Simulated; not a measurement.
# SnSb: LAPW beside PAW

Does the method matter for SnSb? The same cell, functional and mesh are run with LAPW, all electrons, PAW with frozen cores and datasets made for this crystal.

Method: DFT PBE, scalar-relativistic.

## Step 1: The structure to begin with

It takes space group Fm-3m (No. 225, cubic). Conventional cell: a = 6.130 Å, b = 6.130 Å, c = 6.130 Å, α = 90.00°, β = 90.00°, γ = 90.00°. Sn (site symmetry m-3m) is surrounded by 6 Sb at 3.06 Å. Sb (site symmetry m-3m) has 6 Sn at 3.06 Å as nearest neighbours.

Coordinates:

```
CELL_PARAMETERS angstrom
0.00000 3.06500 3.06500
3.06500 0.00000 3.06500
3.06500 3.06500 0.00000
ATOMIC_POSITIONS crystal
Sn 0.00000 0.00000 0.00000
Sb 0.50000 0.50000 0.50000
```

Structure: COD 9008724, as refined from experiment and not relaxed.

Atoms are numbered in the order of the input: Sn1, Sb2.

## Step 2: LAPW, all electrons

input.yaml

```yaml
crystal:
  lattice:
    - [0.0, 3.065, 3.065]
    - [3.065, 0.0, 3.065]
    - [3.065, 3.065, 0.0]
  atoms:
    - { symbol: Sn, position: [0.0, 0.0, 0.0] }
    - { symbol: Sb, position: [0.5, 0.5, 0.5] }
kpoints:
  mp_grid: { grid: [9, 9, 9] }
  band_path:
    path:
      - [0.0, 0.0, 0.0]
      - [0.5, 0.0, 0.5]
      - [0.625, 0.25, 0.625]
      - [0.375, 0.375, 0.75]
      - [0.0, 0.0, 0.0]
      - [0.5, 0.5, 0.5]
      - [0.5, 0.25, 0.75]
      - [0.5, 0.0, 0.5]
    npoints: 8
scf:
  occupations: { method: fermi_dirac, width: 0.03 }
hamiltonian:
  xc: pbe
  pseudopotentials: { kind: all_electron, lapw: { basis_error: 0.001 } }
output:
  forces: true
  stress: true
  eigenvalues: true
  populations: true
  dos: { projected: true, de: 0.2, e_range: [-14, 8] }
```

On the command line:

```
> dft run input.yaml --threads 1 --pin off --max-ram 2048MiB --backend cpu --events-out ev --progress --plain --runs-dir out
```

The log of the run:

```text
Sn: projections on atomic orbitals take those of the free atom 1s2 2s2 2p6 3s2 3p6 3d10 4s2 4p6 4d10 5s2 5p2, of charge +0.00 (hamiltonian.pseudopotentials.projection_atoms)
Sb: projections on atomic orbitals take those of the free atom 1s2 2s2 2p6 3s2 3p6 3d10 4s2 4p6 4d10 5s2 5p3, of charge +0.00 (hamiltonian.pseudopotentials.projection_atoms)
LAPW: plane waves up to 7.286 Å⁻¹, error target 1.0e-3 eV per atom; small_component_spin mean_spin; Sn in spheres of 1.539 Å, 22 of its electrons in bands, Dirac shells []; Sb in spheres of 1.526 Å, 23 of its electrons in bands, Dirac shells []
Engine: dft
Pseudopotentials: kind: all_electron
Pseudopotential: Sn, LAPW, valence charge 22, Koelling and Harmon's equation, gaussian nucleus
Pseudopotential: Sb, LAPW, valence charge 23, Koelling and Harmon's equation, gaussian nucleus
Functional definition: PBE
  parameter kappa = 0.804
  parameter beta = 0.06672455060314922
  exchange = pbe_x(kappa = kappa, mu = beta*pi^2/3)
  correlation = pbe_c(beta = beta)
Crystal: 2 atoms, lattice volume = 57.587 Å³
Basis set: ecut = 202.24153927363372 eV, 339 PW (Γ), exchange–correlation at level 2
Bands: 27, of which v1, the nominal top of the filled ones, is band 23 counted from 1 (22 counted from 0)
Symmetry: 48 space group operations
Space group: Fm-3m (ITA 225), of the structure as read, at distance tolerance 3.9e-5 Å
k-points: 35 of 729
Non-local potential: Sn, projectors of the file, none
Non-local potential: Sb, projectors of the file, none
Initial density: superposition of atomic densities (chi_scale 0.1, normalization cell, long waves kept (reshape's long-wave potential 0.00 eV rms))
Initial wavefunctions: plane waves of lowest kinetic energy (no species holds an atomic orbital)
Functional: x = pbe(κ = 0.804, μ = 0.2195149727645171), c = pbe(β = 0.06672455060314922)
iter 1 solved again at ethr=1.70e-4 eV; its pass at ethr=1.00e-1 eV (dr2=7.65e-2 eV) is discarded
SCF iter   1: F=—  HF=-344457.602775 eV  |F-HF|=—  |Δ(HF+E_count)|=         —  Δρ=1.05e-2  dr2=7.70e-2  ethr=1.70e-4  ⟨swp⟩=3.1  Hψ=6258  notcnv=0
preconditioner: auto → Kerker (q_TF=auto, 2.618 Å⁻¹)  [metal: Δε(μ)=0.046 eV  Ē_g=17.401 eV  σ=0.030 eV  W_gap=0.36  n_scr=14 (ndim 8)  ℏωp=21.3 eV  f_vac=0.006  D(μ)=1.76/eV (n_scr^D=14)]
SCF iter   2: F=—  HF=-344457.587733 eV  |F-HF|=—  |Δ(HF+E_count)|=   1.50e-2  Δρ=6.99e-3  dr2=3.52e-2  ethr=1.70e-4  ⟨swp⟩=2.0  Hψ=2971  notcnv=0
SCF iter   3: F=—  HF=-344457.590378 eV  |F-HF|=—  |Δ(HF+E_count)|=   2.65e-3  Δρ=3.63e-3  dr2=1.15e-2  ethr=7.83e-5  ⟨swp⟩=2.0  Hψ=2822  notcnv=0
SCF iter   4: F=—  HF=-344457.591522 eV  |F-HF|=—  |Δ(HF+E_count)|=   1.14e-3  Δρ=1.36e-3  dr2=2.02e-3  ethr=2.56e-5  ⟨swp⟩=2.0  Hψ=2869  notcnv=0
SCF iter   5: F=—  HF=-344457.591770 eV  |F-HF|=—  |Δ(HF+E_count)|=   2.48e-4  Δρ=4.69e-4  dr2=2.15e-4  ethr=4.48e-6  ⟨swp⟩=2.0  Hψ=2879  notcnv=0
SCF iter   6: F=—  HF=-344457.591772 eV  |F-HF|=—  |Δ(HF+E_count)|=   1.56e-6  Δρ=2.88e-4  dr2=6.14e-5  ethr=4.78e-7  ⟨swp⟩=2.1  Hψ=2830  notcnv=0
SCF iter   7: F=—  HF=-344457.591811 eV  |F-HF|=—  |Δ(HF+E_count)|=   3.93e-5  Δρ=9.59e-5  dr2=7.56e-6  ethr=1.36e-7  ⟨swp⟩=3.0  Hψ=2965  notcnv=0
iter 8 solved again at ethr=1.38e-9 eV; its pass at ethr=1.68e-8 eV (dr2=6.21e-7 eV) is discarded
SCF iter   8: F=—  HF=-344457.591817 eV  |F-HF|=—  |Δ(HF+E_count)|=   5.84e-6  Δρ=2.29e-5  dr2=6.21e-7  ethr=1.38e-9  ⟨swp⟩=2.0  Hψ=4936  notcnv=0
SCF iter   9: F=-344457.591817 eV  HF=-344457.591817 eV  |F-HF|=1.14e-8  |Δ(HF+E_count)|=   9.98e-8  Δρ=8.07e-6  dr2=6.75e-8  ethr=1.38e-9  ⟨swp⟩=2.3  Hψ=2835  notcnv=0
SCF 1 converged in 9 iterations: F = -344457.591817 eV  dr2 = 6.75e-8
NSCF: frozen V_eff on 57 k-points
SCF converged after 9 iterations
Free energy (F): -344457.591817 eV
Harris-Foulkes:  -344457.591817 eV  (|F-HF|=1.14e-8)
Internal energy: -344457.586433 eV  (E = F + TS)
E sigma→0 (E₀):  -344457.589125 eV
Entropy (-TS):   -0.005384 eV (-2.692 meV/atom)
Fermi energy:    12.826283 eV
--- Per-component energies (eV) ---
  E_band       = -1607.615889
  E_kinetic    = 362655.815735
  E_xc         = -9141.672092
  E_electrostatic = -697971.730076  (all electrons and nuclei)
  E_smearing   = -0.005384  (= −TS)
  E_closure    = 0.000000  (closes the sum)
  E_atoms      = -344449.674827  (free atoms, spherical and without spin; not in F)
  Σ components = -344457.591817   (vs F -344457.591817, Δ=0.00e0)
  Basis errors (estimates in eV, not in F): energy 3.2e-4 per atom: plane waves 3.1e-4 (1.7e-4 summed), levels above the bands 2.4e-81, relativity 3.5e-8, radial functions 9.6e-6, core shells 2.0e-9; eigenvalues (radial functions only) 1.2e-6; not estimated: angular momenta, meshes, grids; target (lapw.basis_error) 1.0e-3; muffin-tin radii Sn 1.539 Å, Sb 1.526 Å
--- Forces (eV/Å), atoms counted from 1 ---
  atom   1  Sn     0.00000000     0.00000000    -0.00000000
  atom   2  Sb    -0.00000000    -0.00000000    -0.00000000
  max |Σ_I F_I| component: 1.49e-30 eV/Å
--- Stress (GPa, compression-positive) ---
        1.638673      -0.000000      -0.000000
       -0.000000       1.638673      -0.000000
       -0.000000      -0.000000       1.638673
  P = ⅓ Tr σ = 1.6387 GPa (16.387 kbar)
--- Band table (eV; the first three rows and the last of 35) ---
  k-point 0: bands = ["-131.1704", "-116.5836", "-84.1391", "-84.1391", "-84.1391", "-72.3681", "-72.3681", "-72.3681", "-15.9577", "-15.9577", "-15.9460", "-15.9460", "-15.9460", "-8.5982", "-8.5982", "-8.5888", "-8.5888", "-8.5888", "1.1259", "10.4462", "12.0588", "12.0588", "12.0588", "17.4175", "17.4175", "17.4175", "18.2810"]
  k-point 1: bands = ["-131.1704", "-116.5836", "-84.1391", "-84.1391", "-84.1391", "-72.3681", "-72.3681", "-72.3681", "-15.9574", "-15.9574", "-15.9458", "-15.9456", "-15.9456", "-8.5997", "-8.5997", "-8.5887", "-8.5880", "-8.5880", "1.2649", "9.4381", "12.0781", "12.0781", "12.7648", "16.7518", "16.7518", "16.9112", "18.1303"]
  k-point 2: bands = ["-131.1704", "-116.5836", "-84.1391", "-84.1391", "-84.1391", "-72.3682", "-72.3681", "-72.3681", "-15.9567", "-15.9567", "-15.9453", "-15.9446", "-15.9446", "-8.6035", "-8.6035", "-8.5884", "-8.5856", "-8.5856", "1.6771", "7.8492", "12.1605", "12.1605", "13.4580", "15.6141", "15.6141", "16.0073", "18.5253"]
  k-point 34: bands = ["-131.1704", "-116.5836", "-84.1391", "-84.1391", "-84.1391", "-72.3682", "-72.3682", "-72.3682", "-15.9579", "-15.9547", "-15.9445", "-15.9431", "-15.9403", "-8.6181", "-8.6028", "-8.5866", "-8.5831", "-8.5749", "3.9518", "5.8437", "8.7302", "8.8281", "13.4802", "14.8823", "18.0152", "19.2915", "20.3858"]
--- Löwdin populations: 2 sites ---
  site symbol       q [e]
     0     Sn     49.9787
     1     Sb     50.9686
  spilling = 0.000522 (of n_electrons = 101.000000)
```

Run time: 20 s. Hardware: 1 thread, shared host.

This run gives: pressure 1.64 GPa; no gap.

Levels at the path's labelled points, in eV from the Fermi level:

```csv
point,band 20,band 21,band 22,band 23,band 24,band 25,band 26
Γ,-2.38,-0.77,-0.77,-0.77,4.59,4.59,4.59
X,-5.51,-5.11,-2.87,-2.87,2.57,6.84,6.84
U,-6.98,-4.65,-2.28,-1.65,4.43,4.55,5.33
K,-6.98,-4.65,-2.28,-1.65,4.43,4.55,5.33
Γ,-2.38,-0.77,-0.77,-0.77,4.59,4.59,4.59
L,-8.04,-0.15,-0.15,0.93,0.93,1.29,1.63
W,-6.95,-4.23,-4.23,1.00,1.78,5.71,5.71
X,-5.51,-5.11,-2.87,-2.87,2.57,6.84,6.84
```

States per cell in windows of 1 eV (zero at the Fermi level; grid of 0.20 eV, so sharp peaks spill over the borders):

```csv
from,to,total,Sb 5p,Sn 5p,Sn 5s,Sb 5s
-10,-9,1.08,0.04,0.22,0.13,0.69
-9,-8,0.31,0.00,0.05,0.02,0.24
-8,-7,0.57,0.18,0.02,0.34,0.04
-7,-6,0.85,0.21,0.04,0.47,0.13
-6,-5,0.40,0.09,0.02,0.18,0.10
-5,-4,0.44,0.18,0.15,0.07,0.04
-4,-3,0.83,0.41,0.34,0.05,0.03
-3,-2,1.31,0.70,0.52,0.04,0.03
-2,-1,1.32,0.73,0.47,0.06,0.04
-1,0,1.21,0.71,0.35,0.09,0.04
0,1,1.00,0.45,0.31,0.16,0.05
1,2,0.51,0.11,0.33,0.02,0.03
2,3,1.24,0.30,0.69,0.05,0.10
3,4,1.38,0.34,0.49,0.06,0.06
4,5,1.41,0.38,0.49,0.04,0.03
```

## Step 3: PAW with frozen cores

input.yaml, as its differences from that of step 2:

```diff
@@ -25,3 +25,3 @@
   xc: pbe
-  pseudopotentials: { kind: all_electron, lapw: { basis_error: 0.001 } }
+  pseudopotentials: { kind: paw }
 output:
@@ -30,3 +30,5 @@
   eigenvalues: true
+  efg: { contact_densities: true }
   populations: true
+  bader: true
   dos: { projected: true, de: 0.2, e_range: [-14, 8] }
```

On the command line:

```
> dft run input.yaml --threads 1 --pin off --max-ram 2048MiB --backend cpu --events-out ev --progress --plain --runs-dir out
```

The log of the run:

```text
Sn, Sb: output.efg is read without spin–orbit coupling, which moves field gradients at and beside such atoms by some per cent and up to a factor of two; PAW files take it under magnetization.noncollinear and magnetization.spin_orbit
[... 1 set-up line as earlier in the session ...]
Pseudopotentials: kind: paw
Pseudopotential: Sn, paw, valence charge 14, recommended cutoff 420 eV (normal)
Pseudopotential: Sb, paw, valence charge 15, recommended cutoff 420 eV (normal)
[... 5 set-up lines as earlier in the session ...]
Crystal: 2 atoms, lattice volume = 57.587 Å³
Basis set: ecut = 420 eV, 1139 PW (Γ), exchange–correlation on 60×60×60 points (8 copies of the dense FFT grid, shifted against one another)
Bands: 19, of which v1, the nominal top of the filled ones, is band 15 counted from 1 (14 counted from 0)
[... 2 set-up lines as earlier in the session ...]
k-points: 35 of 729
Non-local potential: Sn, projectors of the file, l = 0: 2, l = 1: 2, l = 2: 2, l = 3: 2
Non-local potential: Sb, projectors of the file, l = 0: 2, l = 1: 2, l = 2: 2, l = 3: 2
PAW form: soft (Blöchl's): semilocal exchange-correlation on the pseudo side does not see the compensation charge
PAW one-centre angular grid: Sn, 590 points (default); XC on 64 Gauss nodes
PAW one-centre angular grid: Sb, 590 points (default); XC on 64 Gauss nodes
Initial density: superposition of atomic densities (neutral atoms: chi_scale 0, normalization atom), corrected by the library's trained network
Initial wavefunctions: pseudopotential atomic-orbital guess
[... 1 set-up line as earlier in the session ...]
SCF iter   1: F=—  HF=-12508.667544 eV  |F-HF|=—  |Δ(HF+E_count)|=         —  Δρ=9.03e-4  dr2=3.81e-4  ethr=1.77e-3  ⟨swp⟩=6.7  Hψ=3537  notcnv=0
preconditioner: auto → none  [insulator: Δε(μ)=0.077 eV  Ē_g=8.894 eV  σ=0.030 eV  W_gap=0.52  n_scr=14 (ndim 8)  ℏωp=14.7 eV  f_vac=0.000  D(μ)=1.92/eV (n_scr^D=14)  ε∞_Penn≈3.7]
SCF iter   2: F=—  HF=-12508.666374 eV  |F-HF|=—  |Δ(HF+E_count)|=   1.17e-3  Δρ=4.92e-4  dr2=1.58e-4  ethr=1.31e-6  ⟨swp⟩=2.1  Hψ=1490  notcnv=0
SCF iter   3: F=—  HF=-12508.666357 eV  |F-HF|=—  |Δ(HF+E_count)|=   1.64e-5  Δρ=1.77e-4  dr2=1.32e-5  ethr=5.43e-7  ⟨swp⟩=2.0  Hψ=1171  notcnv=0
SCF iter   4: F=—  HF=-12508.666363 eV  |F-HF|=—  |Δ(HF+E_count)|=   6.13e-6  Δρ=7.19e-5  dr2=2.34e-6  ethr=4.56e-8  ⟨swp⟩=2.0  Hψ=787  notcnv=0
SCF iter   5: F=—  HF=-12508.666363 eV  |F-HF|=—  |Δ(HF+E_count)|=   5.00e-7  Δρ=2.83e-5  dr2=4.96e-7  ethr=8.07e-9  ⟨swp⟩=2.0  Hψ=1001  notcnv=0
SCF iter   6: F=-12508.666363 eV  HF=-12508.666363 eV  |F-HF|=1.54e-8  |Δ(HF+E_count)|=   1.45e-7  Δρ=5.89e-6  dr2=1.71e-8  ethr=3.45e-10  ⟨swp⟩=4.0  Hψ=3049  notcnv=0
SCF 1 converged in 6 iterations: F = -12508.666363 eV  dr2 = 1.71e-8
NSCF: frozen V_eff on 57 k-points
SCF converged after 6 iterations
Free energy (F): -12508.666363 eV
Harris-Foulkes:  -12508.666363 eV  (|F-HF|=1.54e-8)
Internal energy: -12508.660983 eV  (E = F + TS)
E sigma→0 (E₀):  -12508.663673 eV
Entropy (-TS):   -0.005380 eV (-2.690 meV/atom)
Fermi energy:    10.055206 eV
--- Per-component energies (eV) ---
  E_band       = -253.344378
  E_kinetic    = 393.621251
  E_local      = -2455.056269  (includes V_loc(G=0)·N_el)
  E_nonlocal   = 330.176626
  E_hartree    = 1260.270308
  E_xc         = -521.028769
  E_vxc        = -192.355925  (∫ρ·V_xc dr)
  E_paw        = -8711.984604  (= ΣΔE_a)
  E_vpaw       = -850.262233  (= ΣTr[D̂ρ^β])
  E_aug_tail   = -0.000002  (compensation charges beyond the density's cutoff)
  E_ewald      = -2804.659524
  E_smearing   = -0.005380  (= −TS)
  E_closure    = -0.000000  (closes the sum)
  Σ components = -12508.666363   (vs F -12508.666363, Δ=0.00e0)
--- Forces (eV/Å), atoms counted from 1 ---
  atom   1  Sn    -0.00000000     0.00000000    -0.00000000
  atom   2  Sb     0.00000000    -0.00000000     0.00000000
  max |Σ_I F_I| component: 7.26e-29 eV/Å
--- Stress (GPa, compression-positive) ---
        1.632036       0.000000       0.000000
        0.000000       1.632036      -0.000000
        0.000000       0.000000       1.632036
  P = ⅓ Tr σ = 1.6320 GPa (16.320 kbar)
--- PAW observables at the nuclei: V_zz in 10²¹ V/m², potentials from the cell's mean, atoms counted from 1 ---
  atom   1  Sn V_zz =    +0.000000   η = 0.0000   by run symmetry: forbidden
            electrostatic potential = -8173.677934 V   contact ρ = 1236411.004277 e/Å³
  atom   2  Sb V_zz =    +0.000000   η = 0.0000   by run symmetry: forbidden
            electrostatic potential = -8410.425411 V   contact ρ = 1350103.185970 e/Å³
--- Band table (eV; the first three rows and the last of 35) ---
  k-point 0: bands = ["-18.7242", "-18.7242", "-18.7126", "-18.7126", "-18.7126", "-11.3658", "-11.3658", "-11.3563", "-11.3563", "-11.3563", "-1.6460", "7.6733", "9.2881", "9.2881", "9.2881", "14.6476", "14.6476", "14.6476", "15.5088"]
  k-point 1: bands = ["-18.7239", "-18.7239", "-18.7124", "-18.7122", "-18.7122", "-11.3672", "-11.3672", "-11.3562", "-11.3555", "-11.3555", "-1.5070", "6.6663", "9.3073", "9.3073", "9.9929", "13.9815", "13.9815", "14.1409", "15.3590"]
  k-point 2: bands = ["-18.7232", "-18.7232", "-18.7119", "-18.7111", "-18.7111", "-11.3710", "-11.3710", "-11.3559", "-11.3531", "-11.3531", "-1.0946", "5.0781", "9.3896", "9.3896", "10.6855", "12.8433", "12.8433", "13.2363", "15.7544"]
  k-point 34: bands = ["-18.7244", "-18.7212", "-18.7111", "-18.7097", "-18.7068", "-11.3857", "-11.3703", "-11.3540", "-11.3506", "-11.3424", "1.1805", "3.0729", "5.9594", "6.0573", "10.7091", "12.1105", "15.2441", "16.5207", "17.6167"]
--- Löwdin populations: 2 sites ---
  site symbol       q [e]
     0     Sn     13.9708
     1     Sb     14.9692
  spilling = 0.002070 (of n_electrons = 29.000000)
--- Bader charges: 2 sites ---
  site symbol  charge [e]  shift [e]
     0     Sn      0.3190     0.0000
     1     Sb     -0.3190     0.0000
  estimated error of the sums over rays = 3.1e-4 e
```

Run time: 15 s. Hardware: 1 thread, shared host.

Result: pressure 1.63 GPa; no gap.

```csv
atom,Bader charge (e),basin volume (Å³)
Sn1,+0.32,26.04
Sb2,-0.32,31.55
```

## Step 4: Datasets made for this crystal

input.yaml, as its differences from that of step 3:

```diff
@@ -25,3 +25,3 @@
   xc: pbe
-  pseudopotentials: { kind: paw }
+  pseudopotentials: { kind: all_electron, datasets: crystal }
 output:
@@ -31,4 +31 @@
   efg: { contact_densities: true }
-  populations: true
-  bader: true
-  dos: { projected: true, de: 0.2, e_range: [-14, 8] }
```

On the command line:

```
> dft run input.yaml --threads 1 --pin off --max-ram 2048MiB --backend cpu --events-out ev --progress --plain --runs-dir out
```

The log of the run, shortened:

```text
[...]
Sn, Sb: output.efg is read without spin–orbit coupling, which moves field gradients at and beside such atoms by some per cent and up to a factor of two; PAW files take it under magnetization.noncollinear and magnetization.spin_orbit
[...]
[... 1 set-up line as earlier in the session ...]
Pseudopotential: Sn, paw, valence charge 14, recommended cutoff 240 eV (normal), Koelling and Harmon's equation, gaussian nucleus
Pseudopotential: Sb, paw, valence charge 15, recommended cutoff 240 eV (normal), Koelling and Harmon's equation, gaussian nucleus
[... 1 set-up line as earlier in the session ...]
[...]
Crystal: 2 atoms, lattice volume = 57.587 Å³
Basis set: ecut = 240 eV, 531 PW (Γ), exchange–correlation on 48×48×48 points (8 copies of the dense FFT grid, shifted against one another)
Bands: 19, of which v1, the nominal top of the filled ones, is band 15 counted from 1 (14 counted from 0)
[...]
  atom   1  Sn    -0.00000000     0.00000000     0.00000000
  atom   2  Sb     0.00000000     0.00000000     0.00000000
[...]
--- Stress (GPa, compression-positive) ---
        1.637510       0.000000       0.000000
       -0.000000       1.637510      -0.000000
        0.000000      -0.000000       1.637510
  P = ⅓ Tr σ = 1.6375 GPa (16.375 kbar)
--- PAW observables at the nuclei: V_zz in 10²¹ V/m², potentials from the cell's mean, atoms counted from 1 ---
  atom   1  Sn V_zz =    -0.000000   η = 0.0000   by run symmetry: forbidden
            electrostatic potential = -8173.623261 V   contact ρ = 1236323.125754 e/Å³
  atom   2  Sb V_zz =    +0.000000   η = 0.0000   by run symmetry: forbidden
            electrostatic potential = -8410.379988 V   contact ρ = 1349988.234942 e/Å³
--- Band table (eV; the first three rows and the last of 35) ---
  k-point 0: bands = ["-15.9581", "-15.9581", "-15.9463", "-15.9463", "-15.9463", "-8.5983", "-8.5983", "-8.5888", "-8.5888", "-8.5888", "1.1259", "10.4463", "12.0588", "12.0588", "12.0588", "17.4176", "17.4176"]
[...]
```

Wall time 12 s (1 thread, shared host).

In short: pressure 1.64 GPa; no gap.

```csv
atom,contact density (e/Å³)
Sn1,1236323
Sb2,1349988
```

## Step 5: Side by side

| method | pressure (GPa) | SCF cycles, all passes |
| --- | --- | --- |
| LAPW | 1.64 | 9 |
| PAW | 1.63 | 6 |
| crystal datasets | 1.64 | 9 |

## Step 6: Summary of results

| quantity | value |
| --- | --- |
| pressure | LAPW 1.64, PAW 1.63, crystal datasets 1.64 GPa |
| gap (LAPW) | none |
| Bader charges (PAW) | Sn1 +0.32, Sb2 -0.32 e |

The pressure of 1.6 GPa pushes the cell to expand, with the atoms held in place. The count of 45 electrons in bands leaves a band partly filled, so there is no gap. Sb 5p carries the largest share, 49 %, of the projected states within 0.3 eV of the Fermi level. The projection holds only the free atom's occupied shells (Sn 5s, Sn 5p, Sb 5s, Sb 5p in this range). PAW lies less than 0.01 GPa from LAPW in pressure. Spin-orbit coupling is left out, though the cell holds Sb; in elements this heavy it can shift bands and gaps by tenths of an eV.
